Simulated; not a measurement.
Relaxed sheet of P, cell area A = 14.632 Å²:

```yaml
crystal:
  lattice:
    - [3.29619, 0.00000, 0.00000]
    - [0.00000, 4.43916, 0.00000]
    - [0.00000, 0.00000, 30.33671]
  periodic: [true, true, false]
  atoms:
    - { symbol: P, position: [0.50000, 0.91750, 0.46501] }
    - { symbol: P, position: [0.00000, 0.58250, 0.46501] }
    - { symbol: P, position: [0.50000, 0.08250, 0.53499] }
    - { symbol: P, position: [0.00000, 0.41750, 0.53499] }
```

All numbers below come from an electronic-structure code, DFT PBE+D3(BJ), scalar-relativistic, plane waves, PAW. Plane waves to 420 eV, a k mesh through Γ of 10×8×1 on the computed 4-atom cell and Gaussian smearing (0.02 eV); no spin polarisation. No periodic images along c.

Under strain along y with x held, atoms relaxed, stress positive in compression; ΔE is the free energy at this smearing, of which the stress is the derivative:

```csv
strain (%),σxx (N/m),σyy (N/m),ΔE (meV/cell),thickness (Å)
-2,0.486,0.552,4.92,2.134
+2,-0.426,-0.491,4.55,2.112
```

Q: Which in-plane elastic constants follow from the stresses?

A: Central differences over Δε = 0.04 give C22 = 26.1 N/m from the stress along the strain and C12 = 22.8 N/m from the stress across it.

Q: Do the energies agree?

A: The second difference [ΔE(−ε) + ΔE(+ε)]/(A·ε²) = (4.92 + 4.55) meV/(14.632 Å² × 0.0004) × 16.02 N/m per eV/Å² = 25.9 N/m should equal C22 = 26.1 N/m; they differ by 0.6 %, so the two routes agree. The stress in compression and in tension differ in size because of the third-order constants.

Q: The unstrained thickness between the outer atoms is 2.123 Å. How does it respond?

A: d ln t/dε = (2.112 − 2.134)/(2.123 × 0.04) = -0.26: the sheet thins as it is stretched, as its bonds turn towards the plane.

The sheet has the puckered structure of black phosphorene, with y the armchair direction, across the ridges. Its modest C22 reflects how strain is taken up there: the pucker unfolds mainly by changing bond angles, which costs much less than stretching the covalent P–P bonds. The thinning under tension fits this hinge-like motion.

C12 is nearly as large as C22 because the same bonds and angles couple the two in-plane axes. Extending the zigzag chains sideways favours their shortening along x, and holding x fixed turns that tendency into tensile stress. Conversely, a sheet stretched along x with y free should contract strongly along y, which would tend to thicken the pucker and could offset the usual thinning.

The closeness of C12 and C22 is therefore a sign of strong coupling, not of in-plane isotropy. Phosphorene is known to be much stiffer along the ridges, but showing that here, or obtaining the Young's modulus along y, would also require C11.

Wall-clock times with 4 atoms in the input, where recorded: PBE+D3(BJ) cell relaxation (2 runs), 76 s to 1.7 min each; PBE+D3(BJ) relaxation (3 runs), 2 to 2.4 min each. They ran on one thread of various Intel Xeon processors. Launch command: `dft run input.yaml --threads 1 --pin off --max-ram 2560MiB --backend cpu --events-out ev --progress --plain --runs-dir out`. This isn't a like-for-like benchmark. The hosts were shared with other jobs. The program was a development build.
